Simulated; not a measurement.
**From band curvature to drive current**

Plane-wave DFT, PBE, scalar-relativistic PAW potentials, cutoff 420 eV, no spin-orbit coupling; no spin polarisation. Relaxed crystals whose conduction band edge is a single valley at Γ; masses by central differences along the Cartesian axes of the standard setting. A star marks a structure that wasn't matched here to a measured phase, so it may never have been made and needn't be stable; unstarred phases aren't always the most stable ones.

```tsv
crystal	gap (eV)	gap kind	m_x	m_y	m_z (mₑ)
TiO₂ (P4_2/mnm)	1.86	direct	1.16	1.16	0.577
InGa₂N₃ (Cmc2_1)*	0.87	direct	0.0983	0.098	0.0941
InGaO₃ (P6_3/mmc)	1.34	indirect	0.19	0.19	0.16
Si₃N₄ (P6_3/m)	4.25	indirect	1.46	1.46	0.218
InP (F-43m)	0.44	direct	0.039	0.039	0.039
ZnO (P6_3mc)	0.74	direct	0.137	0.137	0.138
```

Task: Take a film 3 nm thick, normal along z, current along x, at 300 K. Work out the injection velocity, the density-of-states capacitance and the confinement shift.

Result: For a non-degenerate gas v_T = √(2k_BT/πm_x) = 5.38×10⁶ cm/s ÷ √(m_x/mₑ); one valley with both spins has C_Q = e²√(m_x m_y)/πħ² = 66.9 μF/cm² × √(m_x m_y)/mₑ; hard walls lift the first subband by ħ²π²/(2m_z t²) = 376 meV nm² ÷ (t² m_z/mₑ).
```csv
crystal,v_T (10⁷ cm/s),C_Q (μF/cm²),shift (meV)
TiO₂ (P4_2/mnm),0.50,77.6,72
InGa₂N₃ (Cmc2_1)*,1.72,6.6,444
InGaO₃ (P6_3/mmc),1.23,12.7,261
Si₃N₄ (P6_3/m),0.45,97.7,192
InP (F-43m),2.72,2.6,1071
ZnO (P6_3mc),1.45,9.2,303
```

Task: With a gate oxide of 1 nm equivalent thickness (3.45 μF/cm²), which gives the most current per gate overdrive in the ballistic limit?

Result: The gate capacitance is the series value C_G = 1/(1/C_ox + 1/C_Q), and the current goes as C_G v_T: InP (F-43m) 1.00, InGa₂N₃ (Cmc2_1)* 0.96, ZnO (P6_3mc) 0.90, InGaO₃ (P6_3/mmc) 0.83, TiO₂ (P4_2/mnm) 0.41, Si₃N₄ (P6_3/m) 0.37 (relative). For an isotropic mass C_G v_T peaks where C_Q = C_ox, at about 0.05 mₑ. This measure doesn't part those within 10 % of the top value: InP (F-43m), InGa₂N₃ (Cmc2_1)*, ZnO (P6_3mc). C_Q is the degenerate value and v_T the non-degenerate one; at high drain bias only forward-going states fill, which halves C_Q, while degeneracy raises the velocity, so values within about 10 % of each other aren't ranked. Scattering and the charge centroid are left out, and so are side valleys, which confinement lifts less and can make the lowest. Members with gaps over 3 eV here are hard to dope and contact. In oxides whose conduction band is of d states, electrons tend to self-trap as polarons, and the band mass says little. Where the shift is over a third of the gap (InGa₂N₃ (Cmc2_1)*, InP (F-43m), ZnO (P6_3mc)) the band isn't parabolic that far up, so the true shift is smaller and the mass larger. Semilocal functionals give gaps too small and so, as a rule, masses too light.

Cost: about 14 core-minutes for the runs cited, on Arm Neoverse V2, Intel Xeon 6975P-C (Granite Rapids), Intel Xeon Processor @ 2.50GHz (Skylake/Cascade Lake) and other processors (shared hosts).